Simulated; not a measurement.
# Cs (I4/mmm): reference runs

Aim: a first look at Cs with PBE, on the cell as given and on a disturbed one.

All numbers are computed with an electronic-structure code; they aren't measurements. Logs are shortened: lines on timing, memory, paths and dates and some standing lists are left out, and cuts for length are marked.

## Step 1: The crystal as given

Symmetry: I4/mmm, No. 139, tetragonal system. The conventional cell has a = 5.500 Å, b = 5.500 Å, c = 8.194 Å, α = 90.00°, β = 90.00°, γ = 90.00°.

This isn't the form of Cs at room conditions, which is bcc.

## Step 2: Single point, PBE

input.yaml reads:

```yaml
crystal:
  lattice:
    - [-2.75007546, 2.75007546, 4.09723898]
    - [2.75007546, -2.75007546, 4.09723898]
    - [2.75007546, 2.75007546, -4.09723898]
  atoms:
    - { symbol: Cs, position: [0.0, 0.0, 0.0] }
hamiltonian:
  xc: pbe
  pseudopotentials: { kind: paw }
kpoints:
  mp_grid: { grid: [7, 7, 7] }
scf:
  occupations: { method: fermi_dirac, width: 0.05 }
output:
  forces: true
  stress: true
  eigenvalues: true
```

Potentials or basis: built-in PAW.

The run is started by

```
> dft run input.yaml --threads 2 --pin off --max-ram 5120MiB --backend cpu --events-out ev --progress --plain --runs-dir out
```

What it wrote:

```text
Warning: RAYON_NUM_THREADS=2 ignored (pool sized by the plan → 2); use --threads N
Engine: dft, aarch64-unknown-linux-gnu
Pseudopotentials: kind: paw
Pseudopotential: Cs, paw, valence charge 9, recommended cutoff 420 eV (normal), Cs.paw
Functional definition: PBE
  parameter kappa = 0.804
  parameter beta = 0.06672455060314922
  exchange = pbe_x(kappa = kappa, mu = beta*pi^2/3)
  correlation = pbe_c(beta = beta)
Crystal: 1 atoms, lattice volume = 123.948 Å³
Basis set: ecut = 420 eV, 2429 PW (Γ), exchange–correlation on 80×80×80 points (8 copies of the dense FFT grid, shifted against one another)
Bands: 9, of which v1, the nominal top of the filled ones, is band 5 counted from 1 (4 counted from 0)
Symmetry: 16 space group operations
Space group: I4/mmm (ITA 139), of the structure as read, at distance tolerance 5.0e-5 Å
k-points: 40 of 343
Non-local potential: Cs, projectors of the file, l = 0: 3, l = 1: 2, l = 2: 2, l = 3: 2
PAW form: soft (Blöchl's): semilocal exchange-correlation on the pseudo side does not see the compensation charge
PAW one-centre angular grid: Cs, 194 points (default); XC on 64 Gauss nodes
Initial density: superposition of atomic densities (neutral atoms: chi_scale 0, normalization atom), corrected by the library's trained network
Initial wavefunctions: pseudopotential atomic-orbital guess
Functional: x = pbe(κ = 0.804, μ = 0.2195149727645171), c = pbe(β = 0.06672455060314922)
SCF iter   1: F=—  HF=-5670.771857 eV  |F-HF|=—  |Δ(HF+E_count)|=         —  Δρ=3.09e-4  dr2=2.11e-4  ethr=1.77e-3  ⟨swp⟩=6.0  Hψ=3044  notcnv=0
preconditioner: auto → none  [insulator: Δε(μ)=0.146 eV  Ē_g=2.595 eV  σ=0.050 eV  W_gap=0.59  n_scr=14 (ndim 8)  ℏωp=3.3 eV  f_vac=0.000  D(μ)=0.72/eV (n_scr^D=0)  ε∞_Penn≈2.7]
SCF iter   2: F=—  HF=-5670.772160 eV  |F-HF|=—  |Δ(HF+E_count)|=   3.02e-4  Δρ=1.25e-4  dr2=2.96e-5  ethr=2.35e-6  ⟨swp⟩=2.5  Hψ=905  notcnv=0
SCF iter   3: F=—  HF=-5670.772217 eV  |F-HF|=—  |Δ(HF+E_count)|=   5.71e-5  Δρ=3.93e-5  dr2=3.46e-6  ethr=3.28e-7  ⟨swp⟩=2.5  Hψ=556  notcnv=0
iter 4 did not close the SCF: its close was put off for the readings that it lacked (scf_convergence_deferred on its scf_iter line)
SCF iter   4: F=-5670.772223 eV  HF=-5670.772223 eV  |F-HF|=2.38e-8  |Δ(HF+E_count)|=   6.84e-6  Δρ=3.59e-6  dr2=1.59e-8  ethr=3.85e-8  ⟨swp⟩=2.8  Hψ=556  notcnv=0
iter 5 did not close the SCF: its close was put off for the readings that it lacked (scf_convergence_deferred on its scf_iter line)
SCF iter   5: F=-5670.772223 eV  HF=-5670.772223 eV  |F-HF|=2.91e-11  |Δ(HF+E_count)|=   2.70e-8  Δρ=3.47e-7  dr2=2.55e-10  ethr=1.76e-10  ⟨swp⟩=2.0  Hψ=543  notcnv=0
SCF iter   6: F=-5670.772223 eV  HF=-5670.772223 eV  |F-HF|=1.82e-12  |Δ(HF+E_count)|=  5.37e-11  Δρ=7.31e-8  dr2=1.25e-11  ethr=2.83e-12  ⟨swp⟩=1.0  Hψ=1083  notcnv=0
SCF 1 converged in 6 iterations: F = -5670.772223 eV  dr2 = 1.25e-11
SCF converged after 6 iterations
Free energy (F): -5670.772223 eV
Harris-Foulkes:  -5670.772223 eV  (|F-HF|=1.82e-12)
Internal energy: -5670.765309 eV  (E = F + TS)
E sigma→0 (E₀):  -5670.768766 eV
Entropy (-TS):   -0.006914 eV (-6.914 meV/atom)
Fermi energy:    1.955287 eV
--- Per-component energies (eV) ---
  E_band       = -95.245176
  E_kinetic    = 140.577225
  E_local      = -407.607721  (includes V_loc(G=0)·N_el)
  E_nonlocal   = 30.195934
  E_hartree    = 143.395564
  E_xc         = -172.764147
  E_vxc        = -124.390287  (∫ρ·V_xc dr)
  E_paw        = -5066.749971  (= ΣΔE_a)
  E_vpaw       = -20.811384  (= ΣTr[D̂ρ^β])
  E_aug_tail   = -0.000001  (compensation charges beyond the density's cutoff)
  E_ewald      = -337.812192
  E_smearing   = -0.006914  (= −TS)
  E_closure    = 0.000000  (closes the sum)
  Σ components = -5670.772223   (vs F -5670.772223, Δ=0.00e0)
--- Forces (eV/Å), atoms counted from 1 ---
  atom   1  Cs     0.00000000     0.00000000    -0.00000000
  max |Σ_I F_I| component: 2.47e-32 eV/Å
--- Stress (GPa, compression-positive) ---
       -0.086179      -0.000000       0.000000
       -0.000000      -0.086179       0.000000
        0.000000       0.000000      -0.149633
  P = ⅓ Tr σ = -0.1073 GPa (-1.073 kbar)
--- Band table (eV; the first three rows and the last of 40) ---
  k-point 0: bands = ["-21.9753", "-8.7321", "-8.7308", "-8.7308", "0.3176", "4.2232", "4.3847", "4.3847", "5.1656"]
  k-point 1: bands = ["-21.9741", "-8.7508", "-8.7399", "-8.7386", "0.5872", "3.9483", "4.3537", "4.4607", "4.8432"]
  k-point 2: bands = ["-21.9716", "-8.7937", "-8.7605", "-8.7532", "1.3116", "3.3535", "3.9106", "4.7557", "4.7643"]
  k-point 39: bands = ["-21.9703", "-8.8213", "-8.7738", "-8.7603", "2.2970", "3.0462", "3.0546", "5.0934", "5.3267"]
```

Wall time 2.9 s (2 threads of Arm Neoverse N1, shared host); peak memory 0.37 GiB.

What came out:

| Quantity | Value |
| --- | --- |
| Free energy | -5670.7722 eV |
| Pressure | -0.1 GPa |
| Band gap on the k mesh | none (metal or under the smearing width) |

## Step 3: Single point, PBE (cell strained at random at fixed volume)

input.yaml reads:

```yaml
crystal:
  lattice:
    - [-2.797358, 2.742481, 4.081189]
    - [2.804963, -2.737738, 4.08311]
    - [2.766821, 2.707201, -4.078006]
  atoms:
    - { symbol: Cs, position: [0.003942, -0.000267, 0.001482] }
hamiltonian:
  xc: pbe
  pseudopotentials: { kind: paw }
kpoints:
  mp_grid: { grid: [7, 7, 7] }
scf:
  occupations: { method: fermi_dirac, width: 0.05 }
output:
  forces: true
  stress: true
  eigenvalues: true
```

Potentials or basis: built-in PAW.

The run is started by

```
> dft run input.yaml --threads 2 --pin off --max-ram 5120MiB --backend cpu --events-out ev --progress --plain --runs-dir out
```

What it wrote:

```text
Warning: RAYON_NUM_THREADS=2 ignored (pool sized by the plan → 2); use --threads N
[... 8 set-up lines as earlier in the session ...]
Crystal: 1 atoms, lattice volume = 123.948 Å³
Basis set: ecut = 420 eV, 2425 PW (Γ), exchange–correlation on 80×80×80 points (8 copies of the dense FFT grid, shifted against one another)
Bands: 9, of which v1, the nominal top of the filled ones, is band 5 counted from 1 (4 counted from 0)
Symmetry: 2 space group operations
Space group: P-1 (ITA 2), of the structure as read, at distance tolerance 5.0e-5 Å
k-points: 172 of 343
[... 6 set-up lines as earlier in the session ...]
SCF iter   1: F=—  HF=-5670.771660 eV  |F-HF|=—  |Δ(HF+E_count)|=         —  Δρ=3.05e-4  dr2=2.06e-4  ethr=1.77e-3  ⟨swp⟩=6.0  Hψ=13162  notcnv=0
preconditioner: auto → none  [insulator: Δε(μ)=0.136 eV  Ē_g=2.595 eV  σ=0.050 eV  W_gap=0.58  n_scr=14 (ndim 8)  ℏωp=3.3 eV  f_vac=0.000  D(μ)=0.72/eV (n_scr^D=0)  ε∞_Penn≈2.7]
SCF iter   2: F=—  HF=-5670.771969 eV  |F-HF|=—  |Δ(HF+E_count)|=   3.08e-4  Δρ=1.24e-4  dr2=2.89e-5  ethr=2.29e-6  ⟨swp⟩=2.4  Hψ=3895  notcnv=0
SCF iter   3: F=—  HF=-5670.772025 eV  |F-HF|=—  |Δ(HF+E_count)|=   5.61e-5  Δρ=3.90e-5  dr2=3.31e-6  ethr=3.21e-7  ⟨swp⟩=2.5  Hψ=2388  notcnv=0
iter 4 did not close the SCF: its close was put off for the readings that it lacked (scf_convergence_deferred on its scf_iter line)
SCF iter   4: F=-5670.772032 eV  HF=-5670.772032 eV  |F-HF|=2.05e-8  |Δ(HF+E_count)|=   6.78e-6  Δρ=3.58e-6  dr2=1.88e-8  ethr=3.68e-8  ⟨swp⟩=2.7  Hψ=2388  notcnv=0
iter 5 did not close the SCF: its close was put off for the readings that it lacked (scf_convergence_deferred on its scf_iter line)
SCF iter   5: F=-5670.772032 eV  HF=-5670.772032 eV  |F-HF|=1.60e-10  |Δ(HF+E_count)|=   2.35e-8  Δρ=3.39e-7  dr2=1.57e-10  ethr=2.09e-10  ⟨swp⟩=2.5  Hψ=2380  notcnv=0
SCF iter   6: F=-5670.772032 eV  HF=-5670.772032 eV  |F-HF|=1.82e-12  |Δ(HF+E_count)|=  2.10e-10  Δρ=4.95e-8  dr2=7.39e-12  ethr=1.74e-12  ⟨swp⟩=1.1  Hψ=4677  notcnv=0
SCF 1 converged in 6 iterations: F = -5670.772032 eV  dr2 = 7.39e-12
SCF converged after 6 iterations
Free energy (F): -5670.772032 eV
Harris-Foulkes:  -5670.772032 eV  (|F-HF|=1.82e-12)
Internal energy: -5670.765134 eV  (E = F + TS)
E sigma→0 (E₀):  -5670.768583 eV
Entropy (-TS):   -0.006898 eV (-6.898 meV/atom)
Fermi energy:    1.954712 eV
--- Per-component energies (eV) ---
  E_band       = -95.246155
  E_kinetic    = 140.577398
  E_local      = -407.637265  (includes V_loc(G=0)·N_el)
  E_nonlocal   = 30.196158
  E_hartree    = 143.409744
  E_xc         = -172.764214
  E_vxc        = -124.390391  (∫ρ·V_xc dr)
  E_paw        = -5066.750061  (= ΣΔE_a)
  E_vpaw       = -20.811496  (= ΣTr[D̂ρ^β])
  E_aug_tail   = -0.000001  (compensation charges beyond the density's cutoff)
  E_ewald      = -337.796892
  E_smearing   = -0.006898  (= −TS)
  E_closure    = 0.000000  (closes the sum)
  Σ components = -5670.772032   (vs F -5670.772032, Δ=0.00e0)
--- Forces (eV/Å), atoms counted from 1 ---
  atom   1  Cs     0.00000000     0.00000000     0.00000000
  max |Σ_I F_I| component: 0.00e0 eV/Å
--- Stress (GPa, compression-positive) ---
       -0.128138       0.002948      -0.002669
        0.002948      -0.047281      -0.001735
       -0.002669      -0.001735      -0.145006
  P = ⅓ Tr σ = -0.1068 GPa (-1.068 kbar)
--- Band table (eV; the first three rows and the last of 172) ---
  k-point 0: bands = ["-21.9754", "-8.7325", "-8.7321", "-8.7292", "0.3177", "4.2310", "4.3135", "4.4433", "5.1850"]
  k-point 1: bands = ["-21.9742", "-8.7509", "-8.7400", "-8.7390", "0.5893", "3.9460", "4.3547", "4.4455", "4.8661"]
  k-point 2: bands = ["-21.9717", "-8.7941", "-8.7602", "-8.7544", "1.3187", "3.3476", "3.9244", "4.7452", "4.7539"]
  k-point 171: bands = ["-21.9714", "-8.8006", "-8.7683", "-8.7496", "1.5018", "3.3224", "3.6855", "4.5870", "4.9395"]
```

Run time: 9.4 s. Hardware: 2 threads of Arm Neoverse N1, shared host; peak memory 0.5 GiB.

Results:

```yaml
Free_energy: -5670.7720 eV
Pressure: -0.1 GPa
Band_gap_on_the_k_mesh: none (metal or under the smearing width)
```

Levels at points of the mesh, in eV from the Fermi level:
| k point | band 2 | band 3 | band 4 | band 5 | band 6 | band 7 |
| --- | --- | --- | --- | --- | --- | --- |
| (0.00, 0.00, 0.00) | -10.69 | -10.69 | -10.68 | -1.64 | 2.28 | 2.36 |

Spin-orbit coupling is left out, which matters for the levels of Cs.
